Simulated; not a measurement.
## AlN with indium replacing Al: Gradients around a point defect

Defect: indium replacing Al, neutral cell, 48 atoms; a supercell of AlN (wurtzite type, P6_3mc) built from a COD entry, with the ions relaxed around the defect (PBE).

```cif
data_structure
_symmetry_space_group_name_H-M 'P 1'
_symmetry_Int_Tables_number 1
_cell_length_a 9.3300
_cell_length_b 6.2200
_cell_length_c 9.9600
_cell_angle_alpha 90.000
_cell_angle_beta 90.000
_cell_angle_gamma 120.000
_cell_volume 500.57
loop_
_atom_site_label
_atom_site_type_symbol
_atom_site_fract_x
_atom_site_fract_y
_atom_site_fract_z
_atom_site_occupancy
In1 In 0.22391 0.16760 0.00132 1
Al2 Al 0.22226 0.16662 0.49967 1
Al3 Al 0.22011 0.66508 0.99961 1
Al4 Al 0.22352 0.66773 0.50063 1
Al5 Al 0.55769 0.16589 0.99990 1
Al6 Al 0.55630 0.16517 0.50001 1
Al7 Al 0.56063 0.67328 0.99951 1
Al8 Al 0.55691 0.66987 0.50022 1
Al9 Al 0.88742 0.16887 0.99981 1
Al10 Al 0.88739 0.16602 0.49993 1
Al11 Al 0.88457 0.65979 0.99917 1
Al12 Al 0.88657 0.66442 0.50018 1
Al13 Al 0.10945 0.33524 0.25569 1
Al14 Al 0.10966 0.33534 0.74547 1
Al15 Al 0.10901 0.82862 0.25551 1
Al16 Al 0.10907 0.82860 0.74556 1
Al17 Al 0.44795 0.33631 0.25583 1
Al18 Al 0.44836 0.33642 0.74508 1
Al19 Al 0.44398 0.83281 0.24922 1
Al20 Al 0.44447 0.83340 0.75006 1
Al21 Al 0.77734 0.33281 0.24943 1
Al22 Al 0.77691 0.33176 0.75009 1
Al23 Al 0.77839 0.83395 0.24939 1
Al24 Al 0.77829 0.83451 0.75001 1
N25 N 0.22259 0.16690 0.21354 1
N26 N 0.22256 0.16672 0.69190 1
N27 N 0.22105 0.66583 0.19122 1
N28 N 0.22444 0.66847 0.68884 1
N29 N 0.55467 0.16667 0.19090 1
N30 N 0.55614 0.16436 0.68930 1
N31 N 0.55560 0.66625 0.19061 1
N32 N 0.55696 0.67067 0.68977 1
N33 N 0.88969 0.16752 0.19097 1
N34 N 0.88721 0.16571 0.68917 1
N35 N 0.88911 0.66653 0.19055 1
N36 N 0.88594 0.66407 0.68973 1
N37 N 0.11001 0.33452 0.44483 1
N38 N 0.10061 0.34626 0.93316 1
N39 N 0.10943 0.83008 0.44488 1
N40 N 0.09905 0.80317 0.93336 1
N41 N 0.44694 0.33551 0.44527 1
N42 N 0.46826 0.35203 0.93313 1
N43 N 0.44445 0.83317 0.43931 1
N44 N 0.44316 0.83201 0.94169 1
N45 N 0.77727 0.33266 0.43947 1
N46 N 0.77523 0.32874 0.94051 1
N47 N 0.77812 0.83386 0.43961 1
N48 N 0.78135 0.83818 0.94097 1
```

Atom numbers follow the list; atoms alike are taken as one site, whose name carries the number of the first.

The defect sits at fractional position (0.2239, 0.1676, 0.0013).

Level of theory: DFT, PBE, plane waves and PAW (field gradients read without the response of the frozen cores, which leaves them typically 4 to 6 % off), scalar-relativistic, 420 eV cutoff, Γ-centred 3×4×3 k-points, Fermi–Dirac smearing 0.01 eV.

V_zz is the principal component of the electric field gradient with the largest magnitude, η = (V_xx − V_yy)/V_zz and C_Q = eQV_zz/h.

Moments used: Q(115In) = 772.0 mb; Q(14N) = 20.44 mb; Q(27Al) = 146.6 mb.

Q: What gradients do the nuclei at and around the defect feel?

A: The run is not spin-polarised.

```csv
site,atoms alike,distance (Å),V_zz (10²¹ V/m²),η,C_Q (MHz)
In,1,0.00,3.53,0.14,65.9
N38,1,2.07,2.03,0.27,1.00
N40,1,2.08,2.06,0.22,1.02
N42,1,2.09,2.13,0.07,1.05
N25,1,2.11,1.98,0.03,0.977
N26,1,3.08,0.13,0.32,0.063
Al3,1,3.11,1.07,0.74,3.79
Al12,1,5.88,0.27,0.12,0.973
N45,1,6.44,0.088,0.63,0.044
```

The nearest sites are listed, then the nearest (where missing) and the farthest of each element: 9 of 48 sites, with |V_zz| up to 0.94 on the others.

In the pure host the sites of Al and N aren't cubic and carry a gradient already, which isn't given here, so their values aren't the defect's effect alone.

The impurity has 4 N at 2.07–2.11 Å; also 1 N at 3.08 Å.

The defect repeats with the cell of 48 atoms, so it feels its images. Al3, Al12 and N45 lie about as near to a second image as to the first, so V_zz and η there (zeros too) aren't those beside a lone defect. The shape of the repeated cell lowers the symmetry of the defect's site from 3m to 1, so η and the spread among like neighbours partly reflect the cell. Without spin–orbit coupling (the program notes it for In) the gradients can shift by some per cent, and by up to a factor of two, as the program warns. The cell keeps the host's lattice, and with the defect in it the PBE pressure is 8 GPa.

Time and hardware: the run behind this (48 atoms in its input) needed 2.9 min (wall time) on 4 threads of Intel Xeon Platinum 8259CL (Skylake/Cascade Lake), with a peak memory of 2.7 GiB. Launch command: `dft run input.yaml --threads 4 --pin off --max-ram 8192MiB --backend cpu --events-out ev --progress --plain --runs-dir out`. The machine was shared, and the program was a development build.
